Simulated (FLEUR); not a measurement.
Cr under changes of volume

One of the cells (14.066 Å³/atom); the others are scaled copies at fixed shape and fractional positions:

```xyz
2
Lattice="2.7140 0.0000 0.0000 -1.3570 2.3504 0.0000 0.0000 0.0000 4.4100" Properties=species:S:1:pos:R:3 pbc="T T T"
Cr    1.3570    0.7835    3.3075
Cr    0.0000    1.5669    1.1025
```

This isn't the form of Cr at room conditions, which is bcc.

```yaml
Program: FLEUR MaX-R8.1 (later development tree)
Functional: SCAN
Potentials_or_basis: all-electron
Basis: FLAPW
Kmax: 4.26 1/bohr
k_mesh: 11 × 11 × 6
Occupations: fermi-dirac, width 0.05 eV
Spin: collinear spin, ferromagnetic start
Starting_moments: "[3.0, 3.0] μB"
```

| volume (Å³/atom) | energy over the lowest point (meV/atom) | moment (μB per cell) |
| --- | --- | --- |
| 13.222 | 0.00 | 3.09 |
| 13.503 | ? | ? |
| 14.066 | 101.26 | 4.04 |
| 14.628 | 173.08 | 4.22 |
| 14.910 | 213.17 | 4.31 |

Task: What does the run at 13.503 Å³/atom give?

Result: Energy over the lowest point 32.83 meV/atom; moment 3.24 μB per cell.

Worked out: A Birch-Murnaghan fit of order 2 (a polynomial in V^(-2/3)) to the other rows has no minimum within the range. It gives 32.02 meV/atom at 13.503 Å³/atom, against the run's 32.83. A parabola through the other rows of the moment, of slope 1.22 μB per Å³/atom there, gives 3.47 μB, against the run's 3.24.

Energies are extrapolated to zero smearing.

Caveats: the meta-GGA is that of a development version, with a GGA for the radial functions and cores and without core tails.

Cost: 5 timed runs behind this (SCAN equation of state; inputs of 2 atoms) took 1.9 to 3.4 min of wall time each (median 2 min), on one thread of Arm Neoverse V2. Launch command: `inpgen -f crystal.txt -profile fastHighL; fleur_MPI`. The hosts were shared with other jobs, which can slow a run.
